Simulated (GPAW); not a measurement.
Runs of GPAW 26.7.0 on HgF2. The structure is cubic, space group Fm-3m (No. 225). The conventional cell has a = 5.540 Å, b = 5.540 Å, c = 5.540 Å, α = 90.00°, β = 90.00°, γ = 90.00°. Around Hg (site symmetry m-3m) lie 8 F at 2.40 Å. F (site symmetry -43m) has 4 Hg at 2.40 Å as nearest neighbours. 

| cell | target pressure | gap on the mesh (eV) | pressure (GPa) |
| --- | --- | --- | --- |
| relaxed to 30 GPa | 30 GPa | 0.91 | 29.9 |
| relaxed to 5 GPa | 5 GPa | (a) | 5.0 |
| relaxed | - | 0.95 | 0.0 |
| relaxed to 2 GPa | 2 GPa | 0.95 | 2.1 |
| relaxed to 10 GPa | 10 GPa | 0.93 | 9.9 |

Alike in all rows: task relaxation of cell and atoms; level PBEsol; potentials or basis PAW data sets generated in the run's folder for this functional, pw; no spin polarisation; k mesh 8 × 8 × 8; cutoff (eV) 800; smearing fermi-dirac 0.05 eV.

**Question.** Estimate the missing entries.

**Answer.** (a) 0.94.

Caveats: the real-space grid changes only in steps as the cell moves; spin-orbit coupling is left out, which moves the levels of the heavy elements.

A k mesh can miss the band edges, and the runs leave out spin-orbit coupling on Hg.

Run times: 5 timed runs behind this (PBEsol cell relaxation; inputs of 3 atoms) took 75 s to 1.9 min of wall time each (median 94 s), on one thread of Arm Neoverse V2. The hosts were shared with other jobs, which can slow a run.
